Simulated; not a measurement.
Space group Fm-3m (No. 225). a = 10.664 Å, b = 10.664 Å, c = 10.664 Å, α = 90.00°, β = 90.00°, γ = 90.00°
```
atom site symmetry x y z
  Cs    8c      -43m  0.2500  0.7500  0.7500
  In    4a m-3m  0.0000  0.0000  0.0000
  Ag    4b m-3m  0.5000  0.0000  0.0000
  Cl   24e      4m.m  0.2410  0.0000  0.0000
```

Equation of state of this Cs$_{2}$InAgCl$_{6}$ structure (not necessarily the ground state), with shape and atoms relaxed at each volume where symmetry leaves them free. Theory: DFT PBE, scalar-relativistic, plane waves, PAW.

Plane waves to 420 eV, a k mesh through Γ of 6×6×6 on the computed 10-atom cell and Gaussian smearing (0.02 eV); no spin polarisation.

| V (Å³/atom) | E − E(largest V) (meV/atom) | P (GPa) | gap on mesh (eV) |
| --- | --- | --- | --- |
| 26.676 | 26.22 | 4.54 | 0.88 |
| 27.586 | 4.83 | 3.05 | 0.91 |
| 28.495 | -8.86 | 1.82 | 0.94 |
| 29.405 | -16.25 | 0.82 | 0.98 |
| 30.314 | -18.48 | 0.00 | 1.03 |
| 31.223 | -16.54 | -0.66 | 1.09 |
| 32.133 | -11.21 | -1.20 | 1.14 |
| 33.345 | 0.00 | -1.74 | 1.24 |

Q: Fit a third-order Birch–Murnaghan equation to E(V).

A: V0 = 30.32 Å³/atom, B0 = 24 GPa, B0' = 5.9.

Spin-orbit coupling is left out, which matters for the bands of heavy elements.

Wall times with 10 atoms in the input, where recorded: PBE relaxation (7 runs), 42 to 57 s each on 2 threads (processor not recorded); PBE cell relaxation, 58 s on 2 threads of Arm Neoverse V1. Each time covers all that its run computed. Some hosts were shared, so the times are rough. The program was a development build.
